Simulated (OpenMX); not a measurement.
This OpenMX 3.8.5 run on ScS needs a look.

File ScS.dat:

```
System.CurrrentDirectory             ./
System.Name                          ScS
DATA.PATH                            ./DFT_DATA13
level.of.stdout                      1
level.of.fileout                     0
Species.Number                       2
<Definition.of.Atomic.Species
  Sc  Sc7.0-s3p2d2           Sc_CA19
  S   S7.0-s3p2d2f1          S_CA13
Definition.of.Atomic.Species>

Atoms.Number                         2
Atoms.SpeciesAndCoordinates.Unit     FRAC
<Atoms.SpeciesAndCoordinates
    1  Sc    0.5000000000    0.5000000000    0.5000000000   5.750  5.250    90.00    0.00   90.00    0.00  1  off
    2  S     0.0000000000    0.0000000000    0.0000000000   3.000  3.000     0.00    0.00    0.00    0.00  0  off
Atoms.SpeciesAndCoordinates>

Atoms.UnitVectors.Unit               Ang
<Atoms.UnitVectors
     0.0000000000    2.5830000000    2.5830000000
     2.5830000000    0.0000000000    2.5830000000
     2.5830000000    2.5830000000    0.0000000000
Atoms.UnitVectors>

scf.XcType                           GGA-PBE
scf.SpinPolarization                 nc
scf.SpinOrbit.Coupling               on
scf.Constraint.NC.Spin               on2
scf.Constraint.NC.Spin.v             2.0
scf.ElectronicTemperature            580.226
scf.energycutoff                     400.0
scf.maxIter                          100
scf.EigenvalueSolver                 band
scf.Kgrid                            7 7 7
scf.Mixing.Type                      rmm-diisk
scf.Init.Mixing.Weight               0.05
scf.Min.Mixing.Weight                0.001
scf.Max.Mixing.Weight                0.3
scf.Mixing.History                   25
scf.Mixing.StartPulay                8
scf.criterion                        1.0e-7
scf.dftD                             on
version.dftD                         2
DFTD.IntDirection                    1 1 1
MD.Type                              nomd
Dos.fileout                          on
Dos.Erange                           -25.0 15.0
Dos.Kgrid                            9 9 9
```

Potentials or basis: OpenMX 2013 LDA set, Sc7.0-s3p2d2, S7.0-s3p2d2f1, grid cutoff 400 Ry.

The run is started by

```console
$ openmx ScS.dat -nt 1 > ScS.std
```

ScS.std:

```text
*******************************************************
 Welcome to OpenMX   Ver. 3.8.5
 Copyright (C), 2002-2014, T. Ozaki
 OpenMX comes with ABSOLUTELY NO WARRANTY.
 This is free software, and you are welcome to
 redistribute it under the constitution of the GNU-GPL.
*******************************************************

Automatic determination of Kerker_factor:   0.448520963302

<Input_std>  Your input file was normally read.
<Input_std>  The system includes 2 species and 2 atoms.

*******************************************************
                     PAO and VPS
*******************************************************

<SetPara_DFT>  PAOs of species Sc were normally found.
<SetPara_DFT>  PAOs of species S were normally found.
Could not find ./DFT_DATA13/VPS/Sc_CA19.vps
```

Task: What happened, and what is wrong with the input?

Result: The input was rejected before any iteration. The input holds a flaw that was put in on purpose: potential file that does not exist (<Definition.of.Atomic.Species = ["Sc  Sc7.0-s3p2d2           Sc_CA19", "S   S7.0-s3p2d2f1          S_CA13"]).

Run time: the OpenMX run behind this (2 atoms in its input) lasted 0.05 s of wall time on one thread of Arm Neoverse V2. The host was shared with other jobs.
